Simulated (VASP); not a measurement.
Runs of VASP 6.6.1 on PtSe2. The cell holds a slab with vacuum, 12 atoms: a = 3.724 Å, b = 3.724 Å, c = 35.717 Å, α = 90.00°, β = 90.00°, γ = 120.00°. 

```tsv
task	level	potentials or basis	spin	cell	cutoff (eV)	dipole correction	largest force (eV/Å)	work function (eV)
relaxation of cell and atoms	PBE+D3(BJ)	VASP PAW PBE potentials, release 64 (Se, Pt)	off	relaxed	600	-	0.01	-
band structure	PBE+D3(BJ)	VASP PAW PBE potentials, release 64 (Se, Pt)	off	P-3m1, 36.26 Å³/atom	520	yes	-	(b)
band structure	PBE+D3(BJ)	VASP PAW PBE potentials, release 64 (Se, Pt)	SOC, no magnetisation	P-3m1, 36.26 Å³/atom	520	yes	0.04	(a)
band structure	LDA	VASP PAW LDA potentials, release 64 (Se, Pt)	off	P-3m1, 36.26 Å³/atom	520	yes	0.53	4.96
```

Alike in all rows: k mesh 9 × 9 × 1; smearing gaussian 0.03 eV.

Question: Estimate the missing entries.

Answer: (a) 4.65; (b) 4.67.

Cost: 4 timed runs behind this (inputs of 12 atoms) took 4.3 to 30 min of wall time each, on 4 MPI ranks of Intel Xeon 6975P-C (Granite Rapids). The hosts were shared with other jobs, which can slow a run.
